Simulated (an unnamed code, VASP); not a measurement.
H3ClO: VASP beside the unnamed code

INCAR

```
SYSTEM = H3ClO
PREC = Accurate
ENCUT = 520
EDIFF = 1E-7
ISMEAR = 0
SIGMA = 0.1
LREAL = .False.
LASPH = .True.
NELM = 100
ALGO = Normal
ISIF = 2
LWAVE = .False.
LCHARG = .True.
GGA = PE
LELF = .True.
LVHAR = .True.
NBANDS = 16
```

File KPOINTS:

```
Automatic mesh
0
Gamma
  6 6 6
  0 0 0
```

POSCAR

```
H3ClO
1.0
    2.3909350000      1.3804070000      3.4831940000
   -2.3909350000      1.3804070000      3.4831940000
    0.0000000000     -2.7608140000      3.4831940000
H Cl O
3 1 1
Direct
    0.6483670000      0.2967660000      0.2967660000
    0.2967660000      0.6483670000      0.2967660000
    0.2967660000      0.2967660000      0.6483670000
    0.0153150000      0.0153150000      0.0153150000
    0.4467860000      0.4467860000      0.4467860000
```

Input for the unnamed code:

```yaml
crystal:
  lattice:
    - [2.390935, 1.380407, 3.483194]
    - [-2.390935, 1.380407, 3.483194]
    - [0.0, -2.760814, 3.483194]
  atoms:
    - { symbol: H, position: [0.648367, 0.296766, 0.296766] }
    - { symbol: H, position: [0.296766, 0.648367, 0.296766] }
    - { symbol: H, position: [0.296766, 0.296766, 0.648367] }
    - { symbol: Cl, position: [0.015315, 0.015315, 0.015315] }
    - { symbol: O, position: [0.446786, 0.446786, 0.446786] }
basis:
  ecutwfc: 420
kpoints:
  mp_grid: { grid: [6, 6, 6] }
hamiltonian:
  xc: pbe
scf:
  occupations: { method: gaussian, width: 0.1 }
output:
  forces: true
  stress: true
  eigenvalues: true
```

The cell comes from a database or a generator and needn't be the stable form of this composition.

Alike in both runs: task single point; functional PBE; k mesh 6 × 6 × 6; occupations gaussian, width 0.1 eV; no spin polarisation.

|  | VASP | unnamed code |
| --- | --- | --- |
| version | VASP 6.6.1 | unnamed code |
| potentials or method | VASP PAW PBE potentials, release 64 (H, Cl, O) | scalar-relativistic, plane waves, PAW |
| plane-wave cutoff (eV) | 520 | 420 |
| valence electrons in the cell | 16 | 16 |

|  | VASP | unnamed code | unnamed code less VASP |
| --- | --- | --- | --- |
| gap on the k mesh at the Fermi level (eV) | 5.50 | 5.49 | -0.005 |
| least direct gap on the mesh (eV) | 5.50 | 5.49 | -0.005 |
| pressure (GPa) | 0.0 | 0.1 | +0.10 |
| largest component of the traceless stress (GPa) | 0.00 | 0.13 | +0.129 |
| rms of the force components (eV/Å) | 0.006 | 0.027 | +0.0218 |

Atom by atom the forces differ by 0.030 eV/Å (rms over components). The functional is the same, so the differences come from potentials, cutoffs and numerics.

Run times:

- unnamed code: 3 s of wall time on 1 thread of an Arm Neoverse V1, started by `dft run input.yaml --threads 1 --pin off --max-ram 2560MiB --backend cpu --events-out ev --progress --plain --runs-dir out`.

Each time is that of a single run on a host shared with other jobs, which can slow it. A time includes anything else that the run computed. The unnamed code was a development build.
